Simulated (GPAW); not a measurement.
Set up this calculation in GPAW 26.7.0, as an ASE script.

```
Task                 : single point
Functional           : PBEh(alpha)
Potentials or basis  : GPAW PAW data sets (gpaw-data 1.2.1)
Cutoff               : 600 eV
Basis                : pw
k mesh               : 3 × 3 × 3
Occupations          : fermi-dirac, width 0.05 eV
Spin                 : no spin polarisation
Maxiter              : 60
Ranks                : 4
exact-exchange share : 0.35
```

Crystal: NbB2.

```
CELL_PARAMETERS angstrom
3.08600 0.00000 0.00000
-1.54300 2.67255 0.00000
0.00000 0.00000 3.30600
ATOMIC_POSITIONS crystal
Nb 0.00000 0.00000 0.00000
B 0.66667 0.33333 0.50000
B 0.33333 0.66667 0.50000
```

These files were run (other wordings do the same):

run.py

```python
from ase import Atoms
from ase.dft.bandgap import bandgap
from ase.io import write
from ase.parallel import parprint
from gpaw import GPAW, PW

atoms = Atoms(['Nb', 'B', 'B'],
              cell=[[3.086, 0.0, 0.0],
                    [-1.543, 2.6725543961, 0.0],
                    [0.0, 0.0, 3.306]],
              scaled_positions=[[0.0, 0.0, 0.0],
                                [0.6666666667, 0.3333333333, 0.5],
                                [0.3333333333, 0.6666666667, 0.5]],
              pbc=True)

calc = GPAW(mode=PW(600),
            xc={'name': '0.650_GGA_X_PBE+1.0_GGA_C_PBE', 'fraction': 0.35, 'omega': 0.0, 'backend': 'pw'},
            kpts={'size': (3, 3, 3), 'gamma': True},
            occupations={'name': 'fermi-dirac', 'width': 0.05},
            nbands=17,
            convergence={'density': 1e-05, 'energy': 1e-05},
            maxiter=60,
            txt='gpaw.txt')
atoms.calc = calc
energy = atoms.get_potential_energy()
calc.write('gs.gpw')
write('result.traj', atoms)
parprint(f'Energy: {energy:.6f} eV')
parprint('Fermi level:', round(calc.get_fermi_level(), 4), 'eV')
parprint(f'Gap: {bandgap(calc)[0]:.4f} eV, direct: {bandgap(calc, direct=True)[0]:.4f} eV')
```

Potentials or basis: GPAW PAW data sets (gpaw-data 1.2.1), pw.

Launch:

```sh
$ OMP_NUM_THREADS=1 mpirun -n 4 gpaw python run.py
```

Results of the run:

* Band gap on the k mesh: none (metal or under the smearing width)

Caveat: the k mesh is coarse (spacing up to 0.78 Å⁻¹), so the values aren't converged; exact exchange converges slowly with the k mesh, and this mesh is small.

Wall time 4.2 min on 4 MPI ranks on Arm Neoverse V1 (shared host), peak memory 0.17 GiB a rank.
